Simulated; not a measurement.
**Calculated Zn-67 NMR of the central transition for LiZnBO₃**

Cell: a computed structure from the Materials Project (it need not be an observed phase), atoms as given.

```yaml
crystal:
  lattice:
    - [5.06329, 0.00000, 0.00000]
    - [2.53066, 4.38766, 0.00000]
    - [0.11502, -0.06114, 11.50253]
  atoms:
    - { symbol: Li, position: [0.64467, 0.34813, 0.46763] }
    - { symbol: Li, position: [0.65050, 0.36896, 0.28306] }
    - { symbol: Li, position: [0.32858, 0.64047, 0.68616] }
    - { symbol: Li, position: [0.34342, 0.64912, 0.06434] }
    - { symbol: Zn, position: [0.99805, 0.33087, 0.66032] }
    - { symbol: Zn, position: [0.32009, 0.01901, 0.87709] }
    - { symbol: Zn, position: [0.99527, 0.67723, 0.37452] }
    - { symbol: Zn, position: [0.69562, 0.98467, 0.09082] }
    - { symbol: B, position: [0.99176, 0.66964, 0.87420] }
    - { symbol: B, position: [0.32767, 0.01100, 0.37477] }
    - { symbol: B, position: [0.67152, 0.98039, 0.62948] }
    - { symbol: B, position: [0.01484, 0.33270, 0.12062] }
    - { symbol: O, position: [0.98321, 0.41328, 0.83482] }
    - { symbol: O, position: [0.58635, 0.04436, 0.36564] }
    - { symbol: O, position: [0.65687, 0.26327, 0.62544] }
    - { symbol: O, position: [0.73317, 0.34484, 0.12521] }
    - { symbol: O, position: [0.94652, 0.71872, 0.60104] }
    - { symbol: O, position: [0.27330, 0.06124, 0.08938] }
    - { symbol: O, position: [0.72867, 0.92122, 0.91653] }
    - { symbol: O, position: [0.03648, 0.26907, 0.38288] }
    - { symbol: O, position: [0.26541, 0.66764, 0.87295] }
    - { symbol: O, position: [0.36077, 0.71987, 0.37548] }
    - { symbol: O, position: [0.41155, 0.96666, 0.65851] }
    - { symbol: O, position: [0.03071, 0.59266, 0.14911] }
```

Sites (sets of like atoms) are named by element and the number of their first atom in this list.

Level of theory: DFT, r2SCAN, plane waves and PAW, scalar-relativistic, 500 eV cutoff, Γ-centred 5×5×2 k-points, Fermi–Dirac smearing 0.02 eV.

Zn-67 has I = 5/2 and Q = 122.0 mb (Pyykkö 2018); at 18.8 T its Larmor frequency is ν₀ = 50.2 MHz. Only the quadrupole interaction is simulated: positions count from each site's isotropic chemical shift, and shift anisotropy, dipolar and J coupling are left out.

Question: What does the Zn-67 spectrum (static powder) show for each site?

Answer: 

| site | first shell | C_Q (MHz) | η | P_Q (MHz) | δ_QIS (ppm) | breadth (kHz) |
| --- | --- | --- | --- | --- | --- | --- |
| Zn5 | 4 O at 1.97–2.04 Å; also 4 O at 3.10–3.31 Å | 13.6 | 0.09 | 13.6 | -440 | 123 |
| Zn6 | 3 O at 1.93–1.94 Å; also 3 O at 2.45–3.16 Å | 37.5 | 0.13 | 37.6 | -3374 | 977 |
| Zn7 | 3 O at 1.97–1.98 Å; also 5 O at 2.61–3.11 Å | 33.0 | 0.03 | 33.0 | -2588 | 693 |
| Zn8 | 4 O at 1.97–2.02 Å; also 4 O at 3.14–3.30 Å | 12.4 | 0.12 | 12.4 | -367 | 106 |

δ_QIS = −(ν_Q²/30ν₀²)[I(I+1) − 3/4](1 + η²/3) × 10⁶ ppm with ν_Q = 3|C_Q|/[2I(2I−1)]; it falls as 1/B₀² in ppm, and the breadth as 1/B₀ in kHz.

At Zn6 and Zn7 V_zz stands upright on the plane through its three neighbours (within 4°) in each case.

At this cell the r2SCAN pressure is -6 GPa, so with r2SCAN the cell would shrink if it were relaxed. The entry's cell may itself be off. The largest force is 0.5 eV/Å, so the atoms aren't at the calculated equilibrium and relaxing them would move these values. With these PAW files V_zz is typically within 2 to 3 % of all-electron values, but misses above 10 % occur on Zn.

The run took 3.4 min of wall time (3.4 min of CPU time) and 1.3 GiB at its peak, on 1 thread of Arm Neoverse V2 (aarch64; 24 cores open to the job, memory cap 2.5 GiB, no GPU), a shared host with a load of 0.3 a core.
